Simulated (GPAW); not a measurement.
Wanted: an ASE script for a GPAW 26.7.0 run.

| Item | Value |
| --- | --- |
| Task | relaxation of cell and atoms |
| Functional | SCAN |
| Dispersion | D3 |
| Potentials or basis | GPAW PAW data sets (gpaw-data 1.2.1) |
| Cutoff | 600 eV |
| Basis | pw |
| k mesh | 6 × 6 × 3 |
| Occupations | fermi-dirac, width 0.05 eV |
| Spin | no spin polarisation |
| Maxiter | 150 |
| Optimizer | FIRE |
| Fmax | 0.01 eV/Å |
| Max steps | 60 |

The structure of SnSe2 lies in SnSe2.xyz:

```xyz
3
Lattice="3.8110000000 0.0000000000 0.0000000000 -1.9055000000 3.3004228138 0.0000000000 0.0000000000 0.0000000000 6.1360000000" Properties=species:S:1:pos:R:3 pbc="T T T"
Sn     0.0000000000      0.0000000000      0.0000000000
Se     1.9055000002      1.1001409378      4.6081360000
Se    -0.0000000002      2.2002818760      1.5278640000
```

The input as run:

run.py

```python
from ase.calculators.mixing import SumCalculator
from ase.filters import FrechetCellFilter
from ase.io import read, write
from ase.optimize import FIRE
from dftd3.ase import DFTD3
from gpaw import GPAW, PW

atoms = read('SnSe2.xyz')

calc = GPAW(mode=PW(600),
            xc='MGGA_X_SCAN+MGGA_C_SCAN',
            kpts={'size': (6, 6, 3), 'gamma': True},
            occupations={'name': 'fermi-dirac', 'width': 0.05},
            nbands=24,
            convergence={'density': 1e-05, 'energy': 1e-05},
            maxiter=150,
            txt='gpaw.txt')
atoms.calc = SumCalculator([calc, DFTD3(method='scan', damping='d3zero')])
opt = FIRE(FrechetCellFilter(atoms), trajectory='relax.traj', logfile='-')
done = opt.run(fmax=0.01, steps=60)
calc.write('gs.gpw')
write('result.traj', atoms)
print('Converged:', done)
print('Cell:', atoms.cell.cellpar().round(4))
print('Volume:', round(atoms.get_volume(), 4))
print(atoms.get_scaled_positions().round(5))
```

Potentials or basis: GPAW PAW data sets (gpaw-data 1.2.1), pw.

The run is started by

```sh
$ OMP_NUM_THREADS=1 python run.py
```

It gave:

```
Relaxed volume                         : 26.69 Å³/atom
Relaxed cell                           : a = 3.827 Å, b = 3.827 Å, c = 6.314 Å, α = 90.00°, β = 90.00°, γ = 120.00°
Space group after relaxing (to 0.05 Å) : P-3m1 (No. 164)
Energy gained by relaxing              : 10.3 meV/atom
Ionic steps                            : 36
Pressure after relaxing                : 0.0 GPa
Band gap on the k mesh                 : 0.98 eV, indirect (least direct gap 1.46 eV)
Dispersion energy per atom             : -0.075 eV
```

Caveat: the real-space grid changes only in steps as the cell moves; the PAW data sets were made with another functional, which shifts forces and pressure a little; spin-orbit coupling is left out, which moves the levels of the heavy elements; an odd mesh through Γ misses points on the zone boundary, where band edges often lie.

Run time: 20 min on 1 thread of AMD EPYC 9R45 96-Core Processor (Zen 5) (shared host), peak memory 3 GiB.
